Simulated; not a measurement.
**CoAs2 at several levels of theory**

One geometry, relaxed with PBE, and single points on it; plane waves with PAW potentials, scalar-relativistic unless the row names spin-orbit coupling. No spin polarisation. Meshes are on the primitive cell of 6 atoms. Gaps are the least over mesh and band path; pressure is positive in compression. Smearing is Gaussian, 0.10 eV.

```cif
data_structure
_symmetry_space_group_name_H-M 'Pnnm'
_symmetry_Int_Tables_number 58
_cell_length_a 5.1134
_cell_length_b 5.8997
_cell_length_c 3.1177
_cell_angle_alpha 90.000
_cell_angle_beta 90.000
_cell_angle_gamma 90.000
_cell_volume 94.05
loop_
_atom_site_label
_atom_site_type_symbol
_atom_site_symmetry_multiplicity
_atom_site_Wyckoff_symbol
_atom_site_fract_x
_atom_site_fract_y
_atom_site_fract_z
_atom_site_occupancy
Co1 Co 2 a 0.50000 0.50000 0.50000 1
As1 As 4 g 0.68814 0.13608 0.50000 1
```

| level | cutoff (eV) | k mesh | gap (eV) | pressure (GPa) | rough cost with bands (core-min) |
| --- | --- | --- | --- | --- | --- |
| PBE | 420 | 8×6×12 | 0 | 0.0 | 4 |

Question: What does PBEsol give on the same cell?

Answer:
```tsv
level	cutoff (eV)	k mesh	gap (eV)	pressure (GPa)	rough cost with bands (core-min)
PBEsol	420	8×6×12	0	-5.8	4
```

Hardware used for the timed runs behind this: one thread of Arm Neoverse V1. The hosts were shared with other jobs. The program was a development build.
